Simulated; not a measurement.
# SnSb (Stistaite) (R-3m): settings compared

One crystal, SnSb (Stistaite), is run at these levels: PBE+D3(BJ), RPBE; tasks: relaxation of cell and atoms.

All numbers are computed with an electronic-structure code; they aren't measurements. Logs are shortened: lines on timing, memory, paths and dates and some standing lists are left out, and cuts for length are marked.

## 1. The crystal as given

The structure is trigonal, space group R-3m (No. 166). The conventional cell has a = 4.307 Å, b = 4.307 Å, c = 10.721 Å, α = 90.00°, β = 90.00°, γ = 120.00°. Around Sb (site symmetry -3m) lie 6 Sn at 3.06 Å. Sn (site symmetry -3m) is surrounded by 6 Sb at 3.06 Å.

## 2. Relaxation of cell and atoms, PBE+D3(BJ)

Contents of input.yaml:

```yaml
crystal:
  lattice:
    - [2.1534146819, 1.2432745463, 3.5737473948]
    - [-2.1534146819, 1.2432745463, 3.5737473948]
    - [0.0, -2.4865490925, 3.5737473948]
  atoms:
    - { symbol: Sb, position: [0.5, 0.5, 0.5] }
    - { symbol: Sn, position: [0.0, 0.0, 0.0] }
kpoints:
  mp_grid: { grid: [8, 8, 8] }
scf:
  occupations: { method: fermi_dirac, width: 0.05 }
hamiltonian:
  xc: pbe
  dispersion: d3bj
  pseudopotentials: { kind: all_electron, lapw: { basis_error: 0.001 } }
output:
  forces: true
  stress: true
relax:
  f_tol: 0.005
  max_steps: 60
  cell: {}
```

Potentials or basis: all-electron LAPW, scalar-relativistic.

Started as:

```
> dft run input.yaml --threads 1 --pin off --max-ram 3072MiB --backend cpu --events-out ev --progress --plain --runs-dir out
```

The program printed:

```text
Warning: RAYON_NUM_THREADS=1 ignored (pool sized by the plan → 1); use --threads N
The last accepted step is kept in <dir> (removed where the run ends without a failure and the disk answers)
LAPW: plane waves up to 7.591 Å⁻¹, error target 1.0e-3 eV per atom; small_component_spin mean_spin; Sn in spheres of 1.490 Å, 22 of its electrons in bands, Dirac shells []; Sb in spheres of 1.480 Å, 23 of its electrons in bands, Dirac shells [] (how accurate: hamiltonian.pseudopotentials.lapw.basis_error, Limitations)
Engine: dft, x86_64-unknown-linux-gnu
Pseudopotentials: kind: all_electron
Pseudopotential: Sb, LAPW, valence charge 23, lapw/all_electron/scalar/gaussian/Sb, Koelling and Harmon's equation, gaussian nucleus
Pseudopotential: Sn, LAPW, valence charge 22, lapw/all_electron/scalar/gaussian/Sn, Koelling and Harmon's equation, gaussian nucleus
Functional definition: PBE
  parameter kappa = 0.804
  parameter beta = 0.06672455060314922
  exchange = pbe_x(kappa = kappa, mu = beta*pi^2/3)
  correlation = pbe_c(beta = beta)
Crystal: 2 atoms, lattice volume = 57.408 Å³
Basis set: ecut = 219.51978583110193 eV, 411 PW (Γ), exchange–correlation at level 2
Bands: 27, of which v1, the nominal top of the filled ones, is band 23 counted from 1 (22 counted from 0)
Symmetry: 12 space group operations
Space group: R-3m (ITA 166), of the structure as read, at distance tolerance 3.9e-5 Å
k-points: 65 of 512
Non-local potential: Sb, projectors of the file, none
Non-local potential: Sn, projectors of the file, none
Initial density: superposition of atomic densities (chi_scale 0.1, normalization cell, long waves kept (reshape's long-wave potential 0.00 eV rms))
Initial wavefunctions: plane waves of lowest kinetic energy (no species holds an atomic orbital)
Functional: x = pbe(κ = 0.804, μ = 0.2195149727645171), c = pbe(β = 0.06672455060314922)
iter 1 solved again at ethr=1.50e-4 eV; its pass at ethr=1.00e-1 eV (dr2=6.75e-2 eV) is discarded
SCF iter   1: F=—  HF=-344458.473342 eV  |F-HF|=—  |Δ(HF+E_count)|=         —  Δρ=1.06e-2  dr2=6.84e-2  ethr=1.50e-4  ⟨swp⟩=3.0  Hψ=11712  notcnv=0
preconditioner: auto → none  [insulator: Δε(μ)=0.131 eV  Ē_g=17.417 eV  σ=0.050 eV  W_gap=0.57  n_scr=14 (ndim 8)  ℏωp=21.4 eV  f_vac=0.006  D(μ)=0.69/eV (n_scr^D=0)  ε∞_Penn≈2.5]
SCF iter   2: F=—  HF=-344458.463278 eV  |F-HF|=—  |Δ(HF+E_count)|=   1.01e-2  Δρ=5.01e-3  dr2=1.15e-2  ethr=1.50e-4  ⟨swp⟩=2.0  Hψ=5399  notcnv=0
SCF iter   3: F=—  HF=-344458.465648 eV  |F-HF|=—  |Δ(HF+E_count)|=   2.37e-3  Δρ=2.21e-3  dr2=2.80e-3  ethr=2.56e-5  ⟨swp⟩=2.0  Hψ=5113  notcnv=0
iter 4 solved again at ethr=1.18e-7 eV; its pass at ethr=6.21e-6 eV (dr2=5.33e-5 eV) is discarded
SCF iter   4: F=—  HF=-344458.466169 eV  |F-HF|=—  |Δ(HF+E_count)|=   5.21e-4  Δρ=2.44e-4  dr2=5.36e-5  ethr=1.18e-7  ⟨swp⟩=2.0  Hψ=8749  notcnv=0
SCF iter   5: F=—  HF=-344458.466132 eV  |F-HF|=—  |Δ(HF+E_count)|=   3.70e-5  Δρ=4.40e-5  dr2=1.74e-6  ethr=1.18e-7  ⟨swp⟩=2.4  Hψ=5143  notcnv=0
SCF iter   6: F=—  HF=-344458.466133 eV  |F-HF|=—  |Δ(HF+E_count)|=   7.94e-7  Δρ=1.19e-5  dr2=7.18e-8  ethr=3.87e-9  ⟨swp⟩=3.0  Hψ=5269  notcnv=0
SCF iter   7: F=-344458.466133 eV  HF=-344458.466133 eV  |F-HF|=1.80e-8  |Δ(HF+E_count)|=   1.88e-7  Δρ=3.79e-6  dr2=5.83e-9  ethr=1.59e-10  ⟨swp⟩=3.0  Hψ=5417  notcnv=0
SCF 1 converged in 7 iterations: F = -344458.466133 eV  dr2 = 5.83e-9
relax step   1: F+E_penalty+E_count = -344458.46613342 eV  Δ(F+E_penalty+E_count) = +0.000e0 eV  max|allowed force component| = 8.875e-31 eV/Å  Δτ_max = 0.0000 Å  P = -0.691 GPa  Ω = 57.408 Å³  (7 SCF iters, accepted)
Crystal: 2 atoms, lattice volume = 56.299 Å³
Basis set: ecut = 222.39320032001234 eV, 411 PW (Γ), exchange–correlation at level 2
Initial density: handed on by an earlier stage of this run
Initial wavefunctions: those handed on with the density
iter 1 solved again at ethr=1.48e-7 eV; its pass at ethr=1.00e-1 eV (dr2=6.65e-5 eV) is discarded
SCF iter   1: F=—  HF=-344458.468734 eV  |F-HF|=—  |Δ(HF+E_count)|=         —  Δρ=3.06e-4  dr2=6.79e-5  ethr=1.48e-7  ⟨swp⟩=5.0  Hψ=11476  notcnv=0
preconditioner: auto → none  [insulator: Δε(μ)=0.252 eV  Ē_g=17.738 eV  σ=0.050 eV  W_gap=0.85  n_scr=14 (ndim 8)  ℏωp=21.6 eV  f_vac=0.029  D(μ)=0.41/eV (n_scr^D=0)  ε∞_Penn≈2.5]
SCF iter   2: F=—  HF=-344458.468747 eV  |F-HF|=—  |Δ(HF+E_count)|=   1.37e-5  Δρ=1.48e-4  dr2=1.37e-5  ethr=1.48e-7  ⟨swp⟩=2.0  Hψ=5111  notcnv=0
SCF iter   3: F=—  HF=-344458.468756 eV  |F-HF|=—  |Δ(HF+E_count)|=   8.51e-6  Δρ=4.27e-5  dr2=1.77e-6  ethr=3.05e-8  ⟨swp⟩=3.0  Hψ=5249  notcnv=0
iter 4 solved again at ethr=5.67e-11 eV; its pass at ethr=3.94e-9 eV (dr2=2.55e-8 eV) is discarded
SCF iter   4: F=-344458.468755 eV  HF=-344458.468755 eV  |F-HF|=1.65e-8  |Δ(HF+E_count)|=   3.48e-7  Δρ=6.69e-6  dr2=2.56e-8  ethr=5.67e-11  ⟨swp⟩=2.0  Hψ=8789  notcnv=0
SCF 2 converged in 4 iterations: F = -344458.468755 eV  dr2 = 2.56e-8
relax step   2: F+E_penalty+E_count = -344458.46875549 eV  Δ(F+E_penalty+E_count) = -2.622e-3 eV  max|allowed force component| = 5.752e-31 eV/Å  Δτ_max = 0.0000 Å  P = +0.413 GPa  Ω = 56.299 Å³  (4 SCF iters, accepted)
Crystal: 2 atoms, lattice volume = 56.708 Å³
Basis set: ecut = 221.32173174827304 eV, 411 PW (Γ), exchange–correlation at level 2
iter 1 solved again at ethr=5.65e-9 eV; its pass at ethr=1.00e-1 eV (dr2=2.54e-6 eV) is discarded
SCF iter   1: F=—  HF=-344458.469264 eV  |F-HF|=—  |Δ(HF+E_count)|=         —  Δρ=7.16e-5  dr2=5.44e-6  ethr=5.65e-9  ⟨swp⟩=5.3  Hψ=10800  notcnv=0
preconditioner: auto → none  [insulator: Δε(μ)=0.250 eV  Ē_g=17.703 eV  σ=0.050 eV  W_gap=0.85  n_scr=14 (ndim 8)  ℏωp=21.5 eV  f_vac=0.029  D(μ)=0.42/eV (n_scr^D=0)  ε∞_Penn≈2.5]
SCF iter   2: F=—  HF=-344458.469264 eV  |F-HF|=—  |Δ(HF+E_count)|=   1.24e-7  Δρ=3.25e-5  dr2=1.04e-6  ethr=5.65e-9  ⟨swp⟩=2.0  Hψ=5111  notcnv=0
SCF iter   3: F=—  HF=-344458.469265 eV  |F-HF|=—  |Δ(HF+E_count)|=   2.96e-7  Δρ=1.15e-5  dr2=1.57e-7  ethr=2.31e-9  ⟨swp⟩=2.4  Hψ=5143  notcnv=0
iter 4 solved again at ethr=3.07e-12 eV; its pass at ethr=3.49e-10 eV (dr2=1.38e-9 eV) is discarded
SCF iter   4: F=-344458.469265 eV  HF=-344458.469265 eV  |F-HF|=1.57e-9  |Δ(HF+E_count)|=   2.79e-8  Δρ=1.39e-6  dr2=1.38e-9  ethr=3.07e-12  ⟨swp⟩=2.2  Hψ=8807  notcnv=0
SCF 3 converged in 4 iterations: F = -344458.469265 eV  dr2 = 1.38e-9
relax step   3: F+E_penalty+E_count = -344458.46926455 eV  Δ(F+E_penalty+E_count) = -5.091e-4 eV  max|allowed force component| = 2.630e-31 eV/Å  Δτ_max = 0.0000 Å  P = -0.012 GPa  Ω = 56.708 Å³  (4 SCF iters, accepted)
iter 1 solved again at ethr=4.00e-12 eV; its pass at ethr=1.00e-1 eV (dr2=1.80e-9 eV) is discarded
SCF iter   1: F=—  HF=-344458.469272 eV  |F-HF|=—  |Δ(HF+E_count)|=         —  Δρ=1.41e-6  dr2=1.38e-9  ethr=4.00e-12  ⟨swp⟩=5.3  Hψ=14353  notcnv=0  reapply=57
preconditioner: auto → none  [insulator: Δε(μ)=0.250 eV  Ē_g=17.704 eV  σ=0.050 eV  W_gap=0.85  n_scr=14 (ndim 8)  ℏωp=21.5 eV  f_vac=0.029  D(μ)=0.42/eV (n_scr^D=0)  ε∞_Penn≈2.5]
SCF iter   2: F=-344458.469272 eV  HF=-344458.469272 eV  |F-HF|=1.34e-9  |Δ(HF+E_count)|=   1.82e-8  Δρ=7.60e-7  dr2=3.80e-10  ethr=3.07e-12  ⟨swp⟩=3.0  Hψ=5317  notcnv=0
SCF 4 converged in 2 iterations: F = -344458.469272 eV  dr2 = 3.80e-10
relax step   4: F+E_penalty+E_count = -344458.46927226 eV  Δ(F+E_penalty+E_count) = -7.711e-6 eV  max|allowed force component| = 1.315e-31 eV/Å  Δτ_max = 0.0000 Å  P = -0.012 GPa  Ω = 56.708 Å³  stress off target by 1.91e-2 GPa  SCF on the basis re-selected at this cell (its energy is not comparable with the rows above)  (2 SCF iters)
basis re-selected at this cell: Δ(F+E_penalty+E_count) = -7.711e-6 eV, ΔP = -0.000 GPa vs the last step (what re-selecting the basis moved, after the strain that the cell walked since its last selection, with what the two solves' SCF thresholds leave and, on support functions, any second-order correction that the steps lacked; it is no measure of the basis error at this ecutwfc). This SCF's stress stands 1.91e-2 GPa from its target on what of the cell is left free (relax.cell.stress_tol is 5.00e-2 GPa) and its largest allowed force component is 1.31e-31 eV/Å (relax.f_tol is 5.00e-3 eV/Å): within both
SCF converged after 2 iterations
Free energy (F): -344458.469272 eV
Harris-Foulkes:  -344458.469272 eV  (|F-HF|=1.34e-9)
Internal energy: -344458.464625 eV  (E = F + TS)
E sigma→0 (E₀):  -344458.466949 eV
Entropy (-TS):   -0.004647 eV (-2.324 meV/atom)
Fermi energy:    13.054761 eV
--- Per-component energies (eV) ---
  E_band       = -1596.165161
  E_kinetic    = 362656.697685
  E_xc         = -9141.919678
  E_electrostatic = -697972.369149  (all electrons and nuclei)
  E_disp       = -0.873484  (pairwise vdW)
  E_smearing   = -0.004647  (= −TS)
  E_closure    = 0.000000  (closes the sum)
  E_atoms      = -344449.674827  (free atoms, spherical and without spin; not in F)
  Σ components = -344458.469272   (vs F -344458.469272, Δ=0.00e0)
  Basis errors (estimates in eV, not in F): energy 3.4e-4 per atom: plane waves 3.3e-4 (1.8e-4 summed), levels above the bands 8.5e-42, relativity 4.6e-8, radial functions 6.8e-6, core shells 6.7e-9; eigenvalues (radial functions only) 5.9e-7; not estimated: angular momenta, meshes, grids; target (lapw.basis_error) 1.0e-3; muffin-tin radii Sn 1.484 Å, Sb 1.474 Å
--- Forces (eV/Å), atoms counted from 1 ---
  atom   1  Sb     0.00000000     0.00000000     0.00000000
  atom   2  Sn     0.00000000    -0.00000000     0.00000000
  max |Σ_I F_I| component: 1.84e-30 eV/Å
--- Stress (GPa, compression-positive) ---
       -0.008726       0.000000       0.000000
        0.000000      -0.008726      -0.000000
        0.000000      -0.000000      -0.019050
  P = ⅓ Tr σ = -0.0122 GPa (-0.122 kbar)
--- Relaxed structure (3 steps of the walk, 3 accepted, 1 SCFs on fresh bases) ---
  F+E_penalty+E_count = -344458.46927226 eV   max|allowed force component| = 1.315e-31 eV/Å   (the final SCF, on the basis selected at the relaxed cell)
  cell:  # Å, volume = 56.7080 Å³
    - [2.1560614348886413, 1.2448026498387512, 3.5215296077585836]
    - [-2.1560614348886413, 1.2448026498387512, 3.5215296077585836]
    - [-3.600624784484042e-34, -2.489605299628233, 3.521529607776]
  atoms:
    - { symbol: Sb, position: [0.49999999999999994, 0.49999999999999994, 0.49999999999999994] }
    - { symbol: Sn, position: [-1.9004813930419622e-35, -4.648777982034536e-35, -3.2746296876040955e-35] }
```

It took 21 s on 1 thread of AMD EPYC 9R45 (Zen 5), shared host; peak memory 0.47 GiB.

Results:

```yaml
Free_energy: -344458.4693 eV
Relaxed_volume: 28.35 Å³/atom
Relaxed_cell: a = 4.313 Å, b = 4.313 Å, c = 4.313 Å, α = 59.99°, β = 59.99°, γ = 59.99°
Space_group_after_relaxing_to_0.05_Å: Fm-3m (No. 225)
Energy_gained_by_relaxing: 1.6 meV/atom
Ionic_steps: 4
Pressure_after_relaxing: 0.0 GPa
```

Step by step:
```csv
step,energy change (eV),largest force (eV/Å),volume (Å³)
1,0.0000,0.0000,57.41
2,-0.0026,0.0000,56.30
3,-0.0031,0.0000,56.71
4,-0.0031,0.0000,56.71
```

Final structure:
```
CELL_PARAMETERS angstrom
2.15606 1.24480 3.52153
-2.15606 1.24480 3.52153
0.00000 -2.48961 3.52153
ATOMIC_POSITIONS crystal
Sb 0.50000 0.50000 0.50000
Sn 0.00000 0.00000 0.00000
```

The run has no spin-orbit coupling, so splittings on Sb are missing.

## 3. Relaxation of cell and atoms, RPBE

Edit input.yaml of step 2 so:

```diff
@@ -13,4 +13,3 @@
 hamiltonian:
-  xc: pbe
-  dispersion: d3bj
+  xc: rpbe
   pseudopotentials: { kind: all_electron, lapw: { basis_error: 0.001 } }
@@ -20,3 +19,3 @@
 relax:
-  f_tol: 0.005
+  f_tol: 0.02
   max_steps: 60
```

Potentials or basis: all-electron LAPW, scalar-relativistic.

Started as:

```
> dft run input.yaml --threads 1 --pin off --max-ram 3072MiB --backend cpu --events-out ev --progress --plain --runs-dir out
```

It took 27 s on 1 thread of AMD EPYC 9R45 (Zen 5), shared host; peak memory 0.47 GiB.

Results (log left out):

```yaml
Free_energy: -344474.8618 eV
Relaxed_volume: 30.50 Å³/atom
Relaxed_cell: a = 4.418 Å, b = 4.418 Å, c = 4.418 Å, α = 60.00°, β = 60.00°, γ = 60.00°
Space_group_after_relaxing_to_0.05_Å: Fm-3m (No. 225)
Energy_gained_by_relaxing: 17.5 meV/atom
Ionic_steps: 5
Pressure_after_relaxing: 0.0 GPa
```

Step by step:
```csv
step,energy change (eV),largest force (eV/Å),volume (Å³)
1,0.0000,0.0000,57.41
2,-0.0281,0.0000,62.75
3,-0.0348,0.0000,61.18
4,-0.0349,0.0000,60.99
5,-0.0349,0.0000,60.99
```

Final structure:
```
Sb Sn
1.0
     2.20921    1.27549    3.60760
    -2.20921    1.27549    3.60760
     0.00000   -2.55097    3.60760
Sb Sn
1 1
Direct
  0.50000 0.50000 0.50000
  0.00000 0.00000 0.00000
```
